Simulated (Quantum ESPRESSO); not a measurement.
Runs of Quantum ESPRESSO 7.5 on NbAl3. Symmetry: I4/mmm, No. 139, tetragonal system. The conventional cell has a = 3.834 Å, b = 3.834 Å, c = 8.585 Å, α = 90.00°, β = 90.00°, γ = 90.00°. Nb (site symmetry 4/mmm) is surrounded by 12 Al at 2.71 to 2.88 Å. Around Al (site symmetry -4m2) lie 8 Al at 2.71 to 2.88 Å and 4 Nb at 2.88 Å. Al (site symmetry 4/mmm) has 4 Nb at 2.71 Å and 8 Al at 2.88 Å as nearest neighbours. The cell comes from a database or a generator and needn't be the stable form of this composition.

```tsv
task	level	potentials or basis	cell	form of the LDA correlation	gap on the mesh (eV)	pressure (GPa)	V0 of scaled cells (Å³/atom)	B0 (GPa)
single point	PBEsol	GBRV 1.5 PBEsol	atoms moved at random, drawn with an rms of 0.05 Å	-	none	-0.8	-	-
single point	PBEsol	GBRV 1.5 PBEsol	as given	-	none	-1.3	-	-
equation of state	LDA	GBRV 1.5 LDA	as given	PZ81	-	-	15.29	139
band structure	PBEsol	GBRV 1.5 PBEsol	as given	-	none	-1.3	-	-
equation of state	PBEsol	GBRV 1.5 PBEsol	as given	-	-	-	(a)	133
```

Alike in all rows: no spin polarisation; k mesh 10 × 10 × 10; cutoff (eV) 612; smearing fermi-dirac 0.05 eV.

Problem. Estimate the missing entries.

Solution. (a) 15.63.

Caveats: the cell was scaled at fixed shape and fractional positions, which overstates the stiffness of a crystal with free parameters, most of all of layers and chains (some runs).

A k mesh can miss the band edges, and the runs leave out spin-orbit coupling on Nb.

A gap of «none» marks a metal or a gap under the smearing width.

Wall times with 4 atoms in the input: PBEsol band structure, 73 s; PBEsol single point (2 runs), 55 s to 3.7 min each; PBEsol equation of state, 5.9 min; LDA equation of state, 7 min. They ran on 2 MPI ranks of Intel Xeon Platinum 8375C (Ice Lake). Launch command of the longest: `OMP_NUM_THREADS=1 mpirun -n 2 pw.x -nk 2 -in pw.in > pw.out`. The times give a sense of scale, and aren't a controlled comparison. The hosts were shared with other jobs, which can slow a run.
